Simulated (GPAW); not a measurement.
Runs of GPAW 26.7.0 on ZrTiN2. Symmetry: P4/mmm, No. 123, tetragonal system. The conventional cell has a = 3.159 Å, b = 3.159 Å, c = 4.460 Å, α = 90.00°, β = 90.00°, γ = 90.00°. Zr (site symmetry 4/mmm) has 6 N at 2.23 Å as nearest neighbours. Ti (site symmetry 4/mmm) has 6 N at 2.23 Å as nearest neighbours. N (site symmetry 4/mmm) has 2 Ti at 2.23 Å and 4 Zr at 2.23 Å as nearest neighbours. Around N (site symmetry 4/mmm) lie 2 Zr at 2.23 Å and 4 Ti at 2.23 Å. The cell comes from a database or a generator and needn't be the stable form of this composition.

```tsv
task	level	potentials or basis	U	k mesh	smearing	band path	band points	k mesh for the DOS	dos width	gap on the mesh (eV)	pressure (GPa)
band structure	PBEsol+U	PAW data sets generated in the run's folder for this functional, pw	Ti d U = 8 eV	7 × 7 × 5	fermi-dirac 0.05 eV	GXMGZRAZ,XR,MA	80	-	-	-	-5.8
band structure	PBEsol+U	PAW data sets generated in the run's folder for this functional, pw	Ti d U = 4 eV	7 × 7 × 5	fermi-dirac 0.05 eV	GXMGZRAZ,XR,MA	80	-	-	-	-8.9
single point	PBE	GPAW PAW data sets (gpaw-data 1.2.1), pw	-	8 × 8 × 6	gaussian 0.1 eV	-	-	-	-	none	-3.8
band structure	PBEsol+U	PAW data sets generated in the run's folder for this functional, pw	Ti d U = 6 eV	7 × 7 × 5	fermi-dirac 0.05 eV	GXMGZRAZ,XR,MA	80	-	-	-	-7.6
band structure	PBEsol+U	PAW data sets generated in the run's folder for this functional, pw	Ti d U = 1 eV	7 × 7 × 5	fermi-dirac 0.05 eV	GXMGZRAZ,XR,MA	80	-	-	-	-10.7
single point	LDA	the program's PAW data sets (release 1.2.1) made for this functional, pw	-	8 × 8 × 6	gaussian 0.1 eV	-	-	-	-	none	(a)
density of states	revPBE	the program's PAW data sets (release 1.2.1) made for this functional, pw	-	8 × 8 × 6	improved-tetrahedron-method	-	-	12 × 12 × 9	0 eV	none	(b)
band structure	PBEsol	PAW data sets generated in the run's folder for this functional, pw	-	7 × 7 × 5	fermi-dirac 0.05 eV	GXMGZRAZ,XR,MA	80	-	-	-	-11.3
band structure	PBEsol+U	PAW data sets generated in the run's folder for this functional, pw	Ti d U = 3 eV	7 × 7 × 5	fermi-dirac 0.05 eV	GXMGZRAZ,XR,MA	80	-	-	-	(c)
band structure	PBEsol+U	PAW data sets generated in the run's folder for this functional, pw	Ti d U = 2 eV	7 × 7 × 5	fermi-dirac 0.05 eV	GXMGZRAZ,XR,MA	80	-	-	-	-10.1
```

Alike in all rows: no spin polarisation; cell as given; cutoff (eV) 800.

Problem. Estimate the missing entries.

Solution. (a) -17.0; (b) -0.6; (c) -9.5.

Caveats: U without spin polarisation on a metal has little footing (some runs); so large a pressure means that the cell lies far from this level's equilibrium, or that cutoff or potentials fall short (some runs).

A k mesh can miss the band edges, and the runs leave out spin-orbit coupling on Zr.

A gap of «none» marks a metal or a gap under the smearing width.

Time and hardware: 10 timed runs behind this (inputs of 4 atoms) needed 90 s to 4.7 min of wall time each (median 2 min), on one thread of Arm Neoverse V2. Among them: LDA single point, 90 s; PBE single point, 93 s; PBEsol band structure, 1.9 min; PBEsol+U band structure (6 runs), 1.9 to 2.6 min each. Each time covers all that its run computed. The hosts were shared, so the times are rough.
